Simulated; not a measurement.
# A relaxed cell of BaBrF against its rivals

Atoms and cell were relaxed at zero pressure (2.7 % in volume from the start). The relaxed cell:

```
Ba Br F
1.0
     4.54159    0.00000    0.00000
     0.00000    4.54159    0.00000
     0.00000    0.00000    7.59700
Ba Br F
2 2 2
Direct
  0.25000 0.25000 0.19059
  0.75000 0.75000 0.80941
  0.25000 0.25000 0.64841
  0.75000 0.75000 0.35159
  0.75000 0.25000 0.00000
  0.25000 0.75000 0.00000
```

Space group P4/nmm (No. 129); conventional cell a = 4.542 Å, b = 4.542 Å, c = 7.597 Å, α = 90.00°, β = 90.00°, γ = 90.00°.

Method: PBE, PAW datasets, plane waves to 420 eV, 6×6×4 Γ-centred mesh, cold occupations of width 0.026 eV. Spin: none; no U, no spin-orbit coupling.

Problem. What is its formation energy?

Solution. -3.121 eV an atom at 0 K against the elements' lowest computed crystals and the free molecules of gases, with no empirical correction.

Problem. Is it stable against splitting into other phases?

Solution. Among the phases that we computed and relaxed alike, the lowest mixture with other formulas is 50 % BaBr₂ + 50 % BaF$_{2}$ (shares of atoms). The cell lies 51 meV an atom below it, so this formula doesn't split. No lower structure of the same formula is in the table beyond the error of 20 meV, so it is stable at this level.

The start was: a database entry at a slightly scaled volume.

Caveats: differences under 20 meV an atom lie within the error of meshes and cutoff; the relaxation keeps the start's symmetry, so a distorted cell may lie lower.

Time and hardware: the run behind this (6 atoms in its input) took 54 s on 2 threads of Arm Neoverse V1, with a peak memory of 0.48 GiB. The command was `dft run input.yaml --threads 2 --pin off --max-ram 2560MiB --backend cpu --events-out ev --progress --plain --runs-dir out`. The host was shared, so the time is rough. The program was a development build.
